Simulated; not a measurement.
## Match the results to the functionals

CaO in space group Fm-3m was relaxed by PAW and its harmonic phonons by finite displacements (no LO-TO term; negative means unstable) computed by all-electron LAPW, scalar-relativistic, once under each of LDA, PBEsol, r²SCAN.

```
        quantity            A            B            C
volume (Å³/atom)        13.78        13.04        13.54
            cell  a = 4.795 Å  a = 4.708 Å  a = 4.767 Å
    highest mode     481 cm⁻¹     486 cm⁻¹     470 cm⁻¹
     lowest at L     182 cm⁻¹     190 cm⁻¹     179 cm⁻¹
     lowest at X     204 cm⁻¹     205 cm⁻¹     201 cm⁻¹
    highest at Γ     283 cm⁻¹     291 cm⁻¹     273 cm⁻¹
```

Problem. Which column belongs to which functional?

Solution. A is r²SCAN, B is LDA, C is PBEsol. The volumes rise from LDA over PBEsol to r²SCAN here. LDA's overbinding makes it the smallest as a rule; the order of the other two is common but has exceptions.

Settings: (A) k mesh 8×8×8, fixed occupations, basis error target 1 meV/atom. (B) k mesh 8×8×8, fixed occupations, basis error target 1 meV/atom. (C) k mesh 8×8×8, fixed occupations, basis error target 1 meV/atom.

Wall time of the runs, where recorded: LDA phonon run, 69 s on 2 threads of Intel Xeon Platinum 8488C (Sapphire Rapids); PBEsol phonon run, 99 s on 2 threads of AMD EPYC 7R43 (Zen 3); r2SCAN phonon run, 1.8 min on 2 threads of Arm Neoverse V2. This isn't a like-for-like benchmark. The hosts were shared with other jobs. The program was a development build.
